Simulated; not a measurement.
This guess for GaSb is about to be relaxed.

```cif
data_structure
_symmetry_space_group_name_H-M 'Cmm2'
_symmetry_Int_Tables_number 35
_cell_length_a 3.6468
_cell_length_b 4.7172
_cell_length_c 5.7264
_cell_angle_alpha 90.000
_cell_angle_beta 90.000
_cell_angle_gamma 90.000
_cell_volume 98.51
loop_
_atom_site_label
_atom_site_type_symbol
_atom_site_symmetry_multiplicity
_atom_site_Wyckoff_symbol
_atom_site_fract_x
_atom_site_fract_y
_atom_site_fract_z
_atom_site_occupancy
Ga1 Ga 2 b 0.50000 0.00000 0.23297 1
Sb1 Sb 2 b 0.50000 0.00000 0.83036 1
```

The calculation used DFT PBE, scalar-relativistic, plane waves, PAW. Cutoff 420 eV, Gaussian smearing, Γ-centred meshes. Cell and atoms relax first on a coarse mesh and then on a finer one. In between, the cell is made exact in the group found at 0.06 Å. In metals the finer mesh still leaves noise of several meV/atom or more. The steps can't lower the symmetry of their start. No spin polarisation.

A guess keeps its type if space group and coordination stay and the shape of the cell changes little (axis ratios within about 15 %, angles within 6°); the volume may change.

Question: Does it keep its structure type, or change into something else?

Answer: It doesn't keep its type. The symmetry goes from Cmm2 (No. 35) to Cmmm (No. 65). The volume per atom grows by 6.1 %, from 24.6 to 26.1 Å³. The shortest distance goes from 2.31 Å (Ga–Sb) to 2.92 Å (Ga–Sb). Counting neighbours within 15 % of an atom's shortest distance, the start has Ga 1, Sb 1 and the end Ga 6, Sb 6. In detail, at the end around Ga lie 2 Sb at 2.92 Å and 4 Ga at 2.99 Å; Sb is surrounded by 2 Ga at 2.92 Å and 4 Sb at 2.99 Å.

```yaml
crystal:
  lattice:
    - [2.05288, -2.17644, 0.00000]
    - [2.05288, 2.17644, 0.00000]
    - [0.00000, 0.00000, 5.84705]
  atoms:
    - { symbol: Ga, position: [0.50000, 0.50000, 0.00000] }
    - { symbol: Sb, position: [0.50000, 0.50000, 0.50000] }
```

The last run used an 18×18×10 mesh (in the run's order of axes) for its 2-atom cell and Gaussian smearing of 0.10 eV. Spin–orbit coupling, which can matter for Sb, is left out. Symmetry constrained the relaxation, so the result can be a saddle point. Another cell of GaSb relaxed alike, in F-43m (a cell as deposited in COD), lies 0.31 eV/atom lower, so this cell isn't the stable form at this level.

Wall time of the runs with 2 atoms in the input, where recorded: PBE single point, 3.6 s; PBE cell relaxation (3 runs), 43 s to 3 min each. They ran on one thread of Intel Xeon at 2.7 GHz. Launch command: `dft run input.yaml --threads 1 --pin off --max-ram 2560MiB --backend cpu --events-out ev --progress --plain --runs-dir out`. Each time covers all that its run computed. The hosts were shared, and the program was a development build.
